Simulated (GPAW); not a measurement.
Set up this calculation in GPAW 26.7.0, as an ASE script.

| Quantity | Value |
| --- | --- |
| Task | single point |
| Functional | LDA |
| Potentials or basis | the program's PAW data sets (release 1.2.1) made for this functional |
| Cutoff | 600 eV |
| Basis | pw |
| k mesh | 4 × 4 × 2 |
| Occupations | fermi-dirac, width 0.05 eV |
| Spin | non-collinear spin, zero start, spin-orbit coupling |
| Starting moments | [[0.0, 0.0, 0.0], [0.0, 0.0, 0.0], [0.0, 0.0, 0.0]] μB |
| Ranks | 4 |
| Maxiter | 150 |

The structure of HfS2 lies in HfS2.xyz:

```xyz
3
Lattice="3.6396641800 0.0000000000 0.0000000000 -1.8198320900 3.1520416411 0.0000000000 0.0000000000 0.0000000000 6.0555624700" Properties=species:S:1:pos:R:3 pbc="T T T"
Hf     0.0000000000      0.0000000000      0.0000000000
S     -0.0000000002      2.1013610942      1.4294031071
S      1.8198320902      1.0506805469      4.6261593629
```

The cell is a database's computed one.

These files were run (other wordings do the same):

run.py

```python
from ase.dft.bandgap import bandgap
from ase.io import read, write
from ase.parallel import parprint
from gpaw import GPAW, PW

atoms = read('HfS2.xyz')

calc = GPAW(mode=PW(600),
            xc='LDA',
            kpts={'size': (4, 4, 2), 'gamma': True},
            occupations={'name': 'fermi-dirac', 'width': 0.05},
            magmoms=[[0.0, 0.0, 0.0], [0.0, 0.0, 0.0], [0.0, 0.0, 0.0]],
            soc=True,
            symmetry='off',
            nbands=40,
            convergence={'density': 1e-05, 'energy': 1e-05},
            maxiter=150,
            txt='gpaw.txt')
atoms.calc = calc
energy = atoms.get_potential_energy()
forces = atoms.get_forces()
calc.write('gs.gpw')
write('result.traj', atoms)
parprint(f'Energy: {energy:.6f} eV')
parprint('Forces (eV/A):')
parprint(forces.round(4))
parprint('Moments:')
parprint(calc.get_non_collinear_magnetic_moments().round(3))
parprint('Fermi level:', round(calc.get_fermi_level(), 4), 'eV')
parprint(f'Gap: {bandgap(calc)[0]:.4f} eV, direct: {bandgap(calc, direct=True)[0]:.4f} eV')
```

Potentials or basis: the program's PAW data sets (release 1.2.1) made for this functional, pw.

The run is started by

```sh
$ OMP_NUM_THREADS=1 mpirun -n 4 gpaw python run.py
```

Results of the run:

The largest force is 0.236 eV/Å, the band gap on the k mesh is 0.92 eV, indirect (least direct gap 1.69 eV) and the net moment is 0.00 μB per cell.

Caveat: the k mesh is coarse (spacing up to 0.52 Å⁻¹), so the values aren't converged; this program's spin-orbit splittings come out too wide for heavy elements.

Wall time 110 s on 4 MPI ranks on Arm Neoverse V1, on a shared host, peak memory 0.28 GiB a rank.
